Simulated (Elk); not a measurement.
# Ti in Elk: settings compared, part 2 of 2

Elk 11.2.3 (patched build).

## 3. Electrostatic potential, RPBE (the (0 0 1) slab of Ti, cut from the database cell, not relaxed)

The input, elk.in:

```
tasks
  0
  43
  33
  53

xctype
  100 117 130

rgkmax
  8.0

gmaxvr
  14.0

lmaxapw
  9

lmaxo
  8

nrmtscf
  1.5

nempty
  8

epspot
  1e-06

epsengy
  1e-05

maxscl
  120

stype
  3

swidth
  0.001837466

plot3d
  0 0 0
  1 0 0
  0 1 0
  0 0 1
  11 11 96

tshift
  .false.

sppath
  './'

avec
  5.57468802436 0.00000000000 0.00000000000
  -2.78734401221 4.82782144729 0.00000000000
  0.00000000000 0.00000000000 50.48403341938

atoms
  1
  'Ti.in'
  6
  0.6666666667 0.3333333334 0.2807411567   0.000 0.000 0.000
  0.3333333333 0.6666666666 0.3684446940   0.000 0.000 0.000
  0.6666666667 0.3333333334 0.4561482313   0.000 0.000 0.000
  0.3333333333 0.6666666666 0.5438517687   0.000 0.000 0.000
  0.6666666667 0.3333333334 0.6315553060   0.000 0.000 0.000
  0.3333333333 0.6666666666 0.7192588433   0.000 0.000 0.000

ngridk
  10 10 1
```

The input, Ti.in:

```
 'Ti'                                       : spsymb
 'titanium'                                 : spname
  -22.0000                                  : spzn
   87256.20317                              : spmass
  0.426401E-06    2.4000    49.1981    500    : rminsp, rmt, rmaxsp, nrmt
   9                                        : nstsp
   1   0   1   2.00000  T                   : nsp, lsp, ksp, occsp, spcore
   2   0   1   2.00000  T
   2   1   1   2.00000  T
   2   1   2   4.00000  T
   3   0   1   2.00000  F
   3   1   1   2.00000  F
   3   1   2   4.00000  F
   3   2   2   2.00000  F
   4   0   1   2.00000  F
   1                                        : apword
    0.1500   0  F                           : apwe0, apwdm, apwve
   0                                        : nlx
   5                                        : nlorb
   0   2                                    : lorbl, lorbord
    0.1500   0  F                           : lorbe0, lorbdm, lorbve
    0.1500   1  F
   1   2                                    : lorbl, lorbord
    0.1500   0  F                           : lorbe0, lorbdm, lorbve
    0.1500   1  F
   2   2                                    : lorbl, lorbord
    0.1500   0  F                           : lorbe0, lorbdm, lorbve
    0.1500   1  F
   0   2                                    : lorbl, lorbord
    0.1500   0  F                           : lorbe0, lorbdm, lorbve
   -2.2872   0  T
   1   2                                    : lorbl, lorbord
    0.1500   0  F                           : lorbe0, lorbdm, lorbve
   -1.4164   0  T
```

Potentials or basis: APW+lo.

Started as:

```
OMP_NUM_THREADS=8 elk
```

INFO.OUT:

```text
┌─────────────────────────┐
│ Elk code version 11.2.3 │
└─────────────────────────┘

All units are atomic (Hartree, Bohr, etc.)

┌─────────────────────────────────────────────────┐
│ Ground-state run starting from atomic densities │
└─────────────────────────────────────────────────┘

Lattice vectors :
   5.574688024       0.000000000       0.000000000
  -2.787344012       4.827821447       0.000000000
   0.000000000       0.000000000       50.48403342

Reciprocal lattice vectors :
   1.127091826      0.6507267694      -0.000000000
   0.000000000       1.301453539       0.000000000
   0.000000000      -0.000000000      0.1244588612

Unit cell volume      :    1358.707001
Brillouin zone volume :   0.1825634321

Muffin-tin inner radius fraction :   0.1000000000E-01

Nuclei treated as point charges

Species : 1 (Ti)
 parameters loaded from : Ti.in
 name : titanium
 nuclear charge    :   -22.00000000
 electronic charge :    22.00000000
 atomic mass :    87256.20317
 muffin-tin radius :    2.400000000
 number of radial points in muffin-tin :    749
 inner part over the whole radius :   0.9996288053E-02
 number on inner part of muffin-tin    :    533
 approximate nuclear radius :   0.6805665174E-04
 number of mesh points to nuclear radius :    258
 atomic positions (lattice), magnetic fields (Cartesian) :
  1 :  -0.33333333  0.33333333  0.28074116    0.00000000  0.00000000  0.00000000
  2 :   0.33333333 -0.33333333  0.36844469    0.00000000  0.00000000  0.00000000
  3 :  -0.33333333  0.33333333  0.45614823    0.00000000  0.00000000  0.00000000
  4 :   0.33333333 -0.33333333 -0.45614823    0.00000000  0.00000000  0.00000000
  5 :  -0.33333333  0.33333333 -0.36844469    0.00000000  0.00000000  0.00000000
  6 :   0.33333333 -0.33333333 -0.28074116    0.00000000  0.00000000  0.00000000

Total number of atoms per unit cell :    6
Total muffin-tin volume :    347.4350147
 ratio of muffin-tin to unit cell volume :   0.2557100349

Spin treatment :
 spin-unpolarised

Number of Bravais lattice symmetries :   24
Number of crystal symmetries         :   12
Crystal has inversion symmetry
[... 135 lines left out ...]
 valence                     :    72.00000000
 interstitial                :    10.68788736
 muffin-tins (core leakage)
  species : 1 (Ti)
   atom 1                    :    19.85301500     ( -0.7573495076E-06)
   atom 2                    :    20.54999686     ( -0.7573407839E-06)
   atom 3                    :    20.25304446     ( -0.7573415761E-06)
   atom 4                    :    20.25304446     ( -0.7573415761E-06)
   atom 5                    :    20.54999686     ( -0.7573407839E-06)
   atom 6                    :    19.85301500     ( -0.7573495076E-06)
 total in muffin-tins        :    121.3121126
 total calculated charge     :    131.9997855
 total charge                :    132.0000000
 error                       :   0.2144697625E-03

RMS change in Kohn-Sham potential (target) :   0.9745603601     (  0.1000000000E-05)
Absolute change in total energy (target)   :    8.164635668     (  0.1000000000E-04)

[... 40 loops left out; their totals and residuals stand in TOTENERGY.OUT and RMSDVS.OUT ...]

┌──────────────────┐
│ Loop number : 43 │
└──────────────────┘

Energies :
 Fermi                       :     0.83723999997049E-01
 sum of occupied eigenvalues :     -3018.2776129932
 electron kinetic            :      5172.5888003790
 core electron kinetic       :      4761.5770977294
 Coulomb                     :     -10042.399690843
 Coulomb potential           :     -7862.8934235966
 nuclear-nuclear             :      3108.5248608167
 electron-nuclear            :     -18453.361635723
 Madelung                    :     -6110.9529790445
 xc potential                :     -327.97298977562
 exchange                    :     -248.26808737796
 correlation                 :     -5.7224098315697
 electron entropic           :    -0.31098898412549E-02
 total energy                :     -5123.8044975631
[... 11 lines left out ...]
 valence                     :    72.00000000
 interstitial                :    10.18218643
 muffin-tins (core leakage)
  species : 1 (Ti)
   atom 1                    :    20.25756526     ( -0.7573600911E-06)
   atom 2                    :    20.32214795     ( -0.7573583964E-06)
   atom 3                    :    20.32919358     ( -0.7573572347E-06)
   atom 4                    :    20.32919358     ( -0.7573572347E-06)
   atom 5                    :    20.32214795     ( -0.7573583964E-06)
   atom 6                    :    20.25756526     ( -0.7573600911E-06)
 total in muffin-tins        :    121.8178136
 total calculated charge     :    131.9998051
 total charge                :    132.0000000
 error                       :   0.1948659197E-03

RMS change in Kohn-Sham potential (target) :   0.2962270854E-06 (  0.1000000000E-05)
Absolute change in total energy (target)   :   0.3965319593E-05 (  0.1000000000E-04)

Convergence targets achieved

┌──────────────────┐
│ Loop number : 44 │
└──────────────────┘

Energies :
 Fermi                       :     0.83723987456455E-01
 sum of occupied eigenvalues :     -3018.2776148749
 electron kinetic            :      5172.5888019927
 core electron kinetic       :      4761.5770968340
 Coulomb                     :     -10042.399691640
 Coulomb potential           :     -7862.8934570667
 nuclear-nuclear             :      3108.5248608167
 electron-nuclear            :     -18453.361603865
 Madelung                    :     -6110.9529631065
 xc potential                :     -327.97295980087
 exchange                    :     -248.26808749092
 correlation                 :     -5.7224098332750
 electron entropic           :    -0.31098898101624E-02
 total energy                :     -5123.8044968612
[... 11 lines left out ...]
 valence                     :    72.00000000
 interstitial                :    10.18218629
 muffin-tins (core leakage)
  species : 1 (Ti)
   atom 1                    :    20.25756556     ( -0.7573591017E-06)
   atom 2                    :    20.32214801     ( -0.7573583929E-06)
   atom 3                    :    20.32919329     ( -0.7573573946E-06)
   atom 4                    :    20.32919329     ( -0.7573573946E-06)
   atom 5                    :    20.32214801     ( -0.7573583929E-06)
   atom 6                    :    20.25756556     ( -0.7573591017E-06)
 total in muffin-tins        :    121.8178137
 total calculated charge     :    131.9998051
 total charge                :    132.0000000
 error                       :   0.1948659266E-03

┌──────────────────────────────┐
│ Self-consistent loop stopped │
└──────────────────────────────┘

Wrote STATE.OUT
```

Wall time 94 s (8 threads of Arm Neoverse V1, shared host); peak memory 0.56 GiB.

Results:

* Free energy: -139425.8232 eV
* Band gap on the k mesh: none (metal or under the smearing width)
* Work function: 4.33 eV
* Density of states at the Fermi level: 9.80 states/eV per cell

Levels at points of the mesh, in eV from the Fermi level:
| k point | band 34 | band 35 | band 36 | band 37 | band 38 | band 39 |
| --- | --- | --- | --- | --- | --- | --- |
| (0.00, 0.00, 0.00) | 0.26 | 0.55 | 0.57 | 0.69 | 0.69 | 0.69 |
| (0.50, 0.00, 0.00) | -0.85 | -0.83 | 0.15 | 0.32 | 0.64 | 0.95 |

Caveat: levels beside a vacuum are less certain in this program.
